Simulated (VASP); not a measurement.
A run of VASP 6.6.1 is set up as follows.

File INCAR:

```
SYSTEM = BaO
PREC = Accurate ; ENCUT = 520
EDIFF = 1E-6 ; ISMEAR = 0
SIGMA = 0.05 ; LREAL = .False.
LASPH = .True. ; NELM = 100
ALGO = Normal ; ISIF = 2
LWAVE = .False. ; LCHARG = .False.
GGA = PE ; NBANDS = 24
```

KPOINTS

```
regular mesh
0
Gamma
  6 6 6
  0 0 0
```

POSCAR

```
BaO
1.0
    4.7592170000      0.0000000000      0.0000000000
    0.0000000000      4.7592170000      0.0000000000
    0.0000000000      0.0000000000      3.9513570000
Ba O
2 2
Direct
    0.0000000000      0.5000000000      0.2724600000
    0.5000000000      0.0000000000      0.7275400000
    0.5074288142      0.5074288142      0.0000000000
    0.0074288142      0.0074288142      0.0000000000
```

Potentials or basis: VASP PAW PBE potentials, release 64 (Ba_sv, O).

Run with:

```console
$ cat potpaw_PBE.64/Ba_sv/POTCAR potpaw_PBE.64/O/POTCAR > POTCAR
$ mpirun -np 1 vasp_std > vasp.out
```

(1) Predict the largest force.

(2) Estimate the band gap on the k mesh.

(3) What does it give for the pressure?

Answers

(1) 0.122 eV/Å.

(2) 2.75 eV, indirect (least direct gap 2.82 eV).

(3) 0.1 GPa.

Caveat: spin-orbit coupling is left out, which moves the levels of the heavy elements.

Run time: the PBE single point behind this (4 atoms in its input) needed 92 s of wall time on one MPI rank of AMD EPYC 7R13 (Zen 3). The host was shared with other jobs, which can slow a run.
